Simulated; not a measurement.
# Structures of RbAu: which is lowest?

Plane-wave DFT with scalar-relativistic PAW potentials, cutoff 420 eV, Γ-centred meshes chosen by cell and gap, Gaussian smearing with energies taken to zero width. Every cell was relaxed (cell and atoms) in a run of its own, within the symmetry of its start. Functional: PBE.

Relaxed structures (starts from databases or built by putting these elements on another compound's sites):
A. Fm-3m, 2 atoms in the computed cell, a = 7.128 Å; sites (symmetry × multiplicity) Rb m-3m × 4, Au m-3m × 4; start: built
B. Pm-3m, 2 atoms in the computed cell, a = 4.195 Å; sites (symmetry × multiplicity) Rb m-3m × 1, Au m-3m × 1; start: database
C. Fd-3m, 4 atoms in the computed cell, a = 8.006 Å; sites (symmetry × multiplicity) Rb -43m × 8, Au -43m × 8; start: built

Problem. Rank them by energy. Could pressure change the order?

Solution.
```csv
structure,group,E − E(lowest) (meV/atom),V (Å³/atom),gap on mesh (eV)
B,Pm-3m,0.0,36.92,0.41
A,Fm-3m,15.2,45.27,2.32
C,Fd-3m,120,32.07,0.00
```

B is lowest, 15 meV/atom under A. C is denser by 4.85 Å³/atom, so pressure favours it: ΔE/ΔV, with ΔE in eV and 1 eV/Å³ = 160.2 GPa, gives about 4.0 GPa for equal enthalpy if both cells were rigid, a rough figure since the two compress differently. Other structures may lie lower than all of these, and vibrations aren't counted.

Spin-orbit coupling is left out, which matters for the bands of heavy elements.

Timing: 3 timed runs behind this (PBE cell relaxation; inputs of 2 to 4 atoms) needed 6.2 to 18 s of wall time each, on 1 to 4 threads of Arm Neoverse V1 or Arm Neoverse V2. Launch command of the longest: `dft run input.yaml --threads 1 --pin off --max-ram 2560MiB --backend cpu --events-out ev --progress --plain --runs-dir out`. The hosts were shared, so the times are rough. The program was a development build.
